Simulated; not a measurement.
## ScF3: stationary points along a deformation path

Theory: DFT r2SCAN, scalar-relativistic, plane waves, PAW. Cutoff 500 eV, Γ-centred 6×6×6 k-points, Gaussian smearing of 0.05 eV. No spin polarisation. Energies are free energies at this smearing, counted from the undisturbed cell; pressure is positive in compression.

Zero of the scan (as given, not relaxed at this level; it stands at -19.7 GPa, and it needn't be the usual structure):

```
Sc F
1.0
     2.83342    1.63587    2.33926
    -2.83342    1.63587    2.33926
     0.00000   -3.27175    2.33926
Sc F
1 3
Direct
  0.00000 0.00000 0.00000
  0.50000 0.27500 0.72500
  0.72500 0.50000 0.27500
  0.27500 0.72500 0.50000
```

At fixed volume and fractional coordinates, lengths along (0.000, 0.000, 1.000) are scaled against those across it; ρ is that ratio over its starting value. V = 16.264 Å³/atom. Δσ is the stress along the axis less the mean stress across it (compression positive).

```
    ρ  ΔE (meV/atom)  Δσ (GPa) space group
0.800          295.8     21.03          R32
0.850          208.9     21.12          R32
0.920           99.5     19.40          R32
0.960           46.0     17.68          R32
1.000            0.0     15.56          R32
1.050          -46.4     12.46          R32
1.100          -80.3      8.96          R32
1.200         -110.5      1.00          R32
1.300          -92.5     -7.91          R32
```

**Question.** How does the stress give the slope of the energy, and where is the energy stationary?

**Answer.** Along the path d ln(length) is 2/3 d ln ρ on the axis and −1/3 d ln ρ across it, so dE/d ln ρ = −(2/3) V Δσ: the energy falls with ρ where Δσ is positive. Δσ vanishes or changes sign between ρ = 1.200 and 1.300, a minimum (near 1.21 by linear interpolation). Pairs of stationary points between two samples would go unseen, and could change a minimum read from distant neighbours into a maximum.

**Question.** Integrate that slope from ρ = 1 to 0.850 by the trapezoid rule.

**Answer.** With V/N in Å³ and 1 eV/Å³ = 160.2 GPa the slopes at ρ = 1.000, 0.960, 0.920, 0.850 are -1053, -1197, -1313, -1429 meV/atom per unit of ln ρ. The steps add 45.9 + 53.4 + 108.5 = 207.8 meV/atom, against 208.9 from the energies; the trapezoid rule misses the curvature of the slope within each step.

**Question.** Is the start the lowest point of the path?

**Answer.** No: ρ = 1.200 lies 110.5 meV/atom lower, with no sampled rise above the start on the way. Volume and inner coordinates are held, so a relaxed structure there would lie lower still.

Forces appear on the atoms along this scan, and letting them relax would lower the energy and soften the response.

Time and hardware: 9 of the runs behind this (r2SCAN single point; inputs of 4 atoms) took 8.3 to 11 s of wall time each (median 8.8 s), on one thread of Arm Neoverse V2. Launch command: `dft run input.yaml --threads 1 --pin off --max-ram 2560MiB --backend cpu --events-out ev --progress --plain --runs-dir out`. The hosts were shared, and the program was a development build.
